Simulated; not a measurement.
# LuAl3: convergence with scf exx energy threshold

The system is LuAl3.

```xyz
4
Lattice="4.1685 0.0000 0.0000 0.0000 4.1685 0.0000 0.0000 0.0000 4.1685" Properties=species:S:1:pos:R:3 pbc="T T T"
Lu    0.0000    0.0000    0.0000
Al    2.0843    0.0000    2.0843
Al    2.0843    2.0843    0.0000
Al    0.0000    2.0843    2.0843
```

The cell comes from a database or a generator and needn't be the stable form of this composition.

| Property | Result |
| --- | --- |
| Program | unnamed code |
| Task | convergence study |
| Functional | HSE06 |
| Potentials or basis | built-in PAW |
| Cutoff | 420 eV (not typed: the program's choice for these potentials) |
| k mesh | 4 × 4 × 4 |
| Occupations | methfessel-paxton, width 0.05 eV |
| Spin | no spin polarisation |

These are the settings of the first run; the series varies scf exx energy threshold, with any setting tied to it.

Hardware: 2 threads of Arm Neoverse V1 (shared host).

| scf exx energy threshold | energy less the tightest run, at zero smearing (meV/atom) | pressure (GPa) | SCF cycles | CPU time (s) | peak memory (GiB) |
| --- | --- | --- | --- | --- | --- |
| 0.01 | 0.08 | 2.26 | 20 | 44 | 0.94 |
| 0.001 | 0.01 | 2.29 | 21 | 42 | 0.94 |
| 0.0001 | 0.00 | 2.30 | 24 | 46 | 0.94 |
| 1e-05 | 0.00 | 2.31 | 25 | 51 | 0.94 |
| 1e-06 | 0.00 | 2.30 | 32 | 60 | 0.95 |
| 1e-07 | 0.00 | 2.30 | 40 | 71 | 0.94 |

Against the tightest run, the energy stays within 1 meV/atom from 0.01 on; the pressure stays within 0.1 GPa from 0.01 on. The tightest run that finished is the yardstick and may itself not be fully converged.

Caveat, for the tightest run too: the k mesh is coarse (spacing up to 0.38 Å⁻¹), so the values aren't converged, least of all with exact exchange; the PAW data sets come from PBE, with cores solved anew for the run's functional, which leaves a small shift of forces and pressure; the thresholds are loose for stress. Spin-orbit coupling is left out, which matters for the levels of Lu.
